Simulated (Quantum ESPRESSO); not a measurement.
## CdO (Monteponite) under changes of volume

One of the cells (12.970 Å³/atom); the others are scaled copies at fixed shape and fractional positions:

```
Cd O
1.0
     0.00000    2.34950    2.34950
     2.34950    0.00000    2.34950
     2.34950    2.34950    0.00000
Cd O
1 1
Direct
  0.00000 0.00000 0.00000
  0.50000 0.50000 0.50000
```

| Property | Result |
| --- | --- |
| Program | Quantum ESPRESSO 7.5 |
| Functional | PBEsol |
| Potentials or basis | GBRV 1.5 PBEsol |
| Cutoff | 612 eV |
| Density cutoff | 4898 eV |
| k mesh | 10 × 10 × 10 |
| Occupations | fermi-dirac, width 0.05 eV |
| Spin | no spin polarisation |

| volume (Å³/atom) | energy over the lowest point (meV/atom) | pressure (GPa) |
| --- | --- | --- |
| 12.191 | 26.47 | 10.9 |
| 12.451 | ? | ? |
| 12.710 | 3.25 | 3.5 |
| 12.970 | 0.00 | 0.4 |
| 13.229 | 1.51 | -2.4 |
| 13.488 | 7.27 | -4.9 |
| 13.748 | 16.80 | -7.0 |

Problem. What does the run at 12.451 Å³/atom give?

Solution. Energy over the lowest point 11.86 meV/atom; pressure 7.0 GPa.

Worked out: A Birch-Murnaghan fit of order 3 (a polynomial in V^(-2/3)) to the other rows has its minimum at 13.01 Å³/atom with B0 = V·E''(V) = 145 GPa and B' = 4.9. It gives 11.83 meV/atom at 12.451 Å³/atom, against the run's 11.86, and -dE/dV = 7.1 GPa, against 7.0.

Energies are extrapolated to zero smearing.

Run times: 7 timed runs behind this (PBEsol single point; inputs of 2 atoms) took 10 to 12 s of wall time each (median 10 s), on one thread of Arm Neoverse V2. Launch command: `OMP_NUM_THREADS=1 pw.x -in pw.in > pw.out`. The hosts were shared with other jobs.
